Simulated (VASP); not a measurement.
## VASP 6.6.1 run: CsCl

INCAR

```
LASPH = .TRUE.
EDIFF = 1E-7
ISYM = 0
SIGMA = 0.02
ISIF = 2
NELM = 50
ENCUT = 520
IBRION = -1
GGA = PE
ISMEAR = -1
LCHARG = .FALSE.
LWAVE = .FALSE.
LREAL = .FALSE.
NBANDS = 15
NSW = 0
PREC = Accurate
```

KPOINTS

```
KPOINTS created by Atomic Simulation Environment
0
Gamma
4 4 4
0 0 0
```

POSCAR

```
Cs Cl
 1.0000000000000000
     0.0000000000000000    3.4656735410000001    3.5020953324000001
     3.4656735410000001    0.0000000000000000    3.5020953324000001
     3.4656735410000001    3.4656735410000001    0.0000000000000000
 Cs  Cl
   1   1
Cartesian
  0.0000000000000000  0.0000000000000000  0.0000000000000000
  3.4656735409999997  3.4656735409999997  3.5020953324000001
```

The recommended PBE PAW datasets give the neutral cell 16 valence electrons.

Command

```
mpirun -np 1 vasp_std
```

How does this run end, and what does it give?

It converged. Results: gap between bands v and c on the k mesh 4.96 eV; least direct gap on the k mesh 4.99 eV; pressure 0.7 GPa. Band v is the last that the valence electrons fill when counted band by band, and c is the next.

OSZICAR

```
N       E                     dE             d eps       ncg     rms          rms(c)
DAV:   1     0.925683904317E+02    0.92568E+02   -0.64149E+03  1080   0.891E+02
DAV:   2     0.102865952843E+01   -0.91540E+02   -0.81799E+02  1567   0.156E+02
DAV:   3    -0.698025284736E+01   -0.80089E+01   -0.79699E+01  1437   0.510E+01
DAV:   4    -0.706224068019E+01   -0.81988E-01   -0.81977E-01  1283   0.631E+00
DAV:   5    -0.706327480702E+01   -0.10341E-02   -0.10341E-02  1507   0.727E-01    0.248E+00
DAV:   6    -0.663811726064E+01    0.42516E+00   -0.58874E-01  1304   0.390E+00    0.179E+00
DAV:   7    -0.660780476603E+01    0.30312E-01   -0.17767E-01  1339   0.204E+00    0.117E+00
DAV:   8    -0.662337882299E+01   -0.15574E-01   -0.19046E-02  1143   0.885E-01    0.205E-01
DAV:   9    -0.662501611267E+01   -0.16373E-02   -0.40666E-03  1346   0.324E-01    0.129E-01
DAV:  10    -0.662591726823E+01   -0.90116E-03   -0.76121E-04  1178   0.178E-01    0.288E-02
DAV:  11    -0.662595545464E+01   -0.38186E-04   -0.57034E-05  1367   0.478E-02    0.915E-03
DAV:  12    -0.662596474804E+01   -0.92934E-05   -0.14660E-05  1234   0.257E-02    0.234E-03
DAV:  13    -0.662596493376E+01   -0.18572E-06   -0.24457E-07  1366   0.319E-03    0.175E-03
DAV:  14    -0.662596504115E+01   -0.10739E-06   -0.22109E-07  1212   0.291E-03    0.233E-04
DAV:  15    -0.662596500675E+01    0.34395E-07   -0.78549E-09   792   0.657E-04
   1 F= -.66259650E+01 E0= -.66259650E+01  d E =-.409069E-11
```

On sound settings PBE gives a gap of 4.96 eV on its mesh and a pressure of 0.7 GPa for the intended cell.

Cost: the VASP run behind this (2 atoms in its input) took 62 s of wall time on one MPI rank of Intel Xeon Platinum 8488C. The host was shared with other jobs, which can slow a run.
